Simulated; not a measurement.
Runs of the program on CrSe2. The structure is trigonal, space group P-3m1 (No. 164). The conventional cell has a = 3.528 Å, b = 3.528 Å, c = 5.773 Å, α = 90.00°, β = 90.00°, γ = 120.00°. Se (site symmetry 3m) is surrounded by 3 Cr at 2.49 Å. Cr (site symmetry -3m) is surrounded by 6 Se at 2.49 Å. The cell comes from a database or a generator and needn't be the stable form of this composition.

```csv
task,level,spin,cell,k mesh,points for each segment of the path,gap on the mesh (eV),pressure (GPa),moment (μB),relaxed volume (Å³/atom),largest force (eV/Å)
band structure,PBEsol,"collinear, ferromagnetic start",as given,9 × 9 × 5,14,none,-3.8,2.19,-,0.12
band structure,PBEsol,"non-collinear, ferromagnetic start, SOC",as given,7 × 7 × 4,14,none,-3.8,(a),-,0.13
relaxation of cell and atoms,RPBE,"collinear, ferromagnetic start",relaxed,9 × 9 × 5,-,-,0.0,2.19,28.77,0.01
relaxation of cell and atoms,PBEsol,"collinear, ferromagnetic start",relaxed,9 × 9 × 5,-,-,0.0,2.16,(b),-
```

Alike in all rows: potentials or basis built-in PAW; cutoff (eV) 420; smearing fermi-dirac 0.05 eV.

Task: Fill in the values left out.

Result: (a) 2.18; (b) 19.12.

Caveats: a cell with one magnetic atom can't hold antiferromagnetic order, which such compounds often take; the PAW data sets come from PBE, with cores solved anew for the run's functional, which leaves a small shift of forces and pressure; this functional lacks dispersion, which binds the layers, so the pressure and a relaxed spacing across them are unreliable (some runs); the plane-wave basis is chosen anew once the cell has moved, so the energies of steps on either side of that aren't comparable (some runs); the thresholds are loose for stress (some runs); the volume moved by over 15 % (some runs); this functional lacks dispersion, which binds the layers, so the pressure and a relaxed spacing across them are unreliable, and here the layers came unbound (some runs).

A k mesh can miss the band edges, and rows without SOC leave out spin-orbit coupling on Se.

A gap of «none» marks a metal or a gap under the smearing width.

Wall-clock times with 3 atoms in the input: PBEsol band structure, 7.4 s; PBEsol cell relaxation, 18 s; PBEsol band structure with spin-orbit coupling, 61 s; RPBE cell relaxation, 2.5 min. They ran on 2 threads of Intel Xeon 6975P-C (Granite Rapids) or Intel Xeon Platinum 8259CL (Skylake/Cascade Lake). Launch command: `dft run input.yaml --threads 2 --pin off --max-ram 5632MiB --backend cpu --events-out ev --progress --plain --runs-dir out`. Each time covers all that its run computed. The hosts were shared with other jobs. The program was a development build.
